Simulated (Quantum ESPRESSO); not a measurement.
Ti2Ag under changes of volume

One of the cells (17.095 Å³/atom); the others are scaled copies at fixed shape and fractional positions:

```
CELL_PARAMETERS angstrom
-1.47266 1.47266 5.91196
1.47266 -1.47266 5.91196
1.47266 1.47266 -5.91196
ATOMIC_POSITIONS crystal
Ag 0.00000 0.00000 0.00000
Ti 0.67151 0.67151 0.00000
Ti 0.32849 0.32849 0.00000
```

The cell comes from a database or a generator and needn't be the stable form of this composition.

- Program: Quantum ESPRESSO 7.5
- Functional: LDA
- Potentials or basis: GBRV 1.5 LDA
- Cutoff: 762 eV
- Density cutoff: 6095 eV
- k mesh: 11 × 11 × 11
- Occupations: fermi-dirac, width 0.05 eV
- Spin: no spin polarisation

```csv
volume (Å³/atom),energy over the lowest point (meV/atom),pressure (GPa)
16.070,0.00,-0.3
16.412,3.31,-3.1
16.753,12.23,-5.6
17.095,26.15,-7.8
17.437,44.55,-9.8
17.779,66.95,-11.5
18.121,?,?
```

Task: What does the run at 18.121 Å³/atom give?

Result: Energy over the lowest point 92.90 meV/atom; pressure -13.1 GPa.

Worked out: A Birch-Murnaghan fit of order 3 (a polynomial in V^(-2/3)) to the other rows has its minimum at 16.05 Å³/atom, just outside them, with B0 = V·E''(V) = 139 GPa and B' = 4.4 at fixed shape and positions, which overstates the stiffness. It gives 92.90 meV/atom at 18.121 Å³/atom, against the run's 92.90, and -dE/dV = -12.9 GPa, against -13.1.

Energies are extrapolated to zero smearing.

Time and hardware: 7 timed runs behind this (LDA single point; inputs of 3 atoms) needed 6.5 to 6.9 min of wall time each (median 6.6 min), on 2 MPI ranks of Intel Xeon Platinum 8259CL (Skylake/Cascade Lake). Launch command: `OMP_NUM_THREADS=1 mpirun -n 2 pw.x -nk 2 -in pw.in > pw.out`. The hosts were shared with other jobs.
